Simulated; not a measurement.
## Mg₃Sb₂ in the antiLa2O3 structure

**What was measured.** From “Chemical bonding origin of the unexpected isotropic physical properties in thermoelectric Mg3Sb2 and related materials”, 2018, pmc:6226478, for a powder of Mg3Sb2 at 299 K: lattice constant a 4.56187 ± 0.00003 Å.

From “Relating chemical bonding to physical properties: The origin of unexpected isotropic properties in layered materials”, 2018, arxiv:1807.00599, for a powder of Mg3Sb2 at 299.45 K: lattice constant c 7.22944 ± 0.00006 Å.

Level of theory: DFT, PBE, scalar-relativistic, no spin polarisation; plane waves to 420 eV with PAW datasets, Γ-centred 8×8×4 mesh, 0.05 eV Gaussian smearing; PAW files: the program's generated set soft_2.

```
Sb Mg
1.0
     4.59597    0.00000    0.00000
    -2.29799    3.98023    0.00000
     0.00000    0.00000    7.27120
Sb Mg
2 3
Direct
  0.33333 0.66667 0.22578
  0.66667 0.33333 0.77422
  0.00000 0.00000 0.00000
  0.33333 0.66667 0.63235
  0.66667 0.33333 0.36765
```

The compound is reported in the structure type of the start.

The geometry was relaxed with PBE and stays fixed; the gap of the first row includes a band path, the others are on their meshes. A negative pressure means that the level wants a smaller cell.

```
                       level  k-mesh  gap (eV)  P (GPa)  rough cost (core-min)
                         PBE   8×8×4      0.23      0.0                      –
                       HSE06   6×6×4      0.68     -1.0                    2.6
                      PBEsol   8×8×4      0.25     -1.4                   0.14
PBE with spin–orbit coupling   8×8×4      0.13      0.0                    1.2
```

**Question.** What do the gap and the pressure become under r²SCAN (8×8×4, 500 eV)?

**Answer.** Gap 0.68 eV, pressure -0.9 GPa; cost about 19 core-seconds.

**Question.** Give the gap and the pressure for LDA (8×8×4).

**Answer.** Gap 0.19 eV, pressure -2.8 GPa; cost about 8 core-seconds.

**Reading the ladder.**

To first order a pressure P at this geometry moves the equilibrium volume by ΔV/V ≈ P/B0, with B0 = 42 GPa from PBE's equation of state: r²SCAN −0.88/41.8 = −2.1 %, about 26.0 Å³/atom; PBEsol −1.37/41.8 = −3.3 %, about 25.7 Å³/atom; LDA −2.79/41.8 = −6.7 %, about 24.8 Å³/atom; HSE06 −1.01/41.8 = −2.4 %, about 26.0 Å³/atom (from 26.60). These are estimates, not relaxations, and those over 6 % overshoot where the cell shrinks, since it stiffens.

The pressures rise from LDA over PBEsol to PBE. The gradient terms favour an uneven density and so weaken the binding; PBEsol's are smaller than PBE's, and LDA has none.

HSE06 widens the gap from 0.24 to 0.68 eV (meshes differ): its quarter of short-range exact exchange removes part of the self-interaction that holds occupied states too high in PBE.

**Against experiment.** A measured lattice constant a of Mg3Sb2 is 4.56187 Å (299 K; powder; “Chemical bonding origin of the unexpected isotropic physical properties in thermoelectric Mg3Sb2 and related materials”, 2018, pmc:6226478); the calculated 4.596 Å misses it by +0.7 %. Against the measured lattice constant c of Mg3Sb2, 7.22944 Å (299.45 K; powder; “Relating chemical bonding to physical properties: The origin of unexpected isotropic properties in layered materials”, 2018, arxiv:1807.00599), the calculated 7.271 Å is off by +0.6 %. The calculation is for a static lattice, without zero-point motion or thermal expansion.

Gaps under 0.15 eV aren't resolved from a metal at this smearing.

The hybrid's mesh is coarser. The hybrid's pressure is less tightly converged. Pressures are a third of the stress tensor's trace; costs are rough, on shared cores (Arm Neoverse V2).

Mg₃Sb₂ is an electron-precise Zintl compound: magnesium gives up its 3s electrons to fill the Sb 5p shell, so the valence-band top is mainly Sb 5p and the empty states above it have substantial Mg 3s character. Spin–orbit coupling splits the heavy anion's p states and pushes the band top upwards, which explains the narrowing from 0.23 to 0.13 eV; the smaller value shouldn't be read as evidence of a semimetal. The same coupling would probably lower the 0.68 eV found with both r²SCAN and HSE06, so their agreement doesn't establish the true gap.

PBE overestimates a and c by nearly the same fraction, +0.7 % and +0.6 %. This suggests that it describes the bonding within and between the nominal layers about equally well, as expected where polar Mg–Sb bonds, rather than dispersion alone, connect them. The conduction-band minimum is known to lie away from the high-symmetry points, so gaps sampled on a mesh are upper bounds for their respective functionals.
